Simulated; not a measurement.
Crystal: CuO.

```xyz
4
Lattice="2.8795 0.0000 0.0000 0.0391 2.8793 0.0000 0.0175 0.0172 5.1763" Properties=species:S:1:pos:R:3 pbc="T T T"
Cu    0.0195    1.4396    0.0000
Cu    1.4485    0.0086    2.5882
O     2.8881    0.0177    3.8817
O     0.0479    2.8788    1.2947
```

The cell comes from a database or a generator and needn't be the stable form of this composition.

```yaml
Program: an electronic-structure code
Task: single point
Functional: PBEsol
Potentials_or_basis: built-in PAW
Cutoff: "420 eV (not typed: the program's choice for these potentials)"
k_mesh: 9 × 9 × 5
Occupations: fermi-dirac, width 0.05 eV
Spin: no spin polarisation
```

On this cell: pressure -2.0 GPa; largest force 0.013 eV/Å; band gap on the k mesh none (metal or under the smearing width).

The same run follows on a disturbed copy (atoms moved at random, drawn with an rms of 0.05 Å):

```
Cu O
1.0
     2.87950    0.00000    0.00000
     0.03907    2.87928    0.00000
     0.01750    0.01724    5.17634
Cu O
2 2
Cartesian
  -0.0177 1.4585 -0.0007
  1.4094 0.0115 2.6013
  2.8805 -0.0141 3.8669
  0.0432 2.8597 1.2942
```

What changes?

The energy (extrapolated to zero smearing) moves by +7.6 meV/atom; pressure -1.7 GPa; largest force 0.643 eV/Å; band gap on the k mesh none (metal or under the smearing width).

Forces on the atoms (eV/Å):
```
Cu   0.133 -0.629 -0.009
Cu   0.506 -0.122 -0.307
O   -0.327  0.391  0.273
O   -0.311  0.360  0.043
```

Stress tensor (GPa, compression positive):
```
-0.27  0.03 -0.12
 0.03 -0.79 -0.21
-0.12 -0.21 -4.14
```

Caveats: the run has no spin polarisation; semilocal functionals often make such compounds metallic where correlation or magnetic order opens a gap, which also shifts bond lengths; the PAW data sets come from PBE, with cores solved anew for the run's functional, which leaves a small shift of forces and pressure.

Cost: of two timed runs behind this (PBEsol single point; inputs of 4 atoms), the shorter took 7.7 s of wall time and the longer 12 s, on one thread of Intel Xeon at 2.3 GHz. Launch command: `dft run input.yaml --threads 1 --pin off --max-ram 3584MiB --backend cpu --events-out ev --progress --plain --runs-dir out`. The hosts were shared with other jobs. The program was a development build.
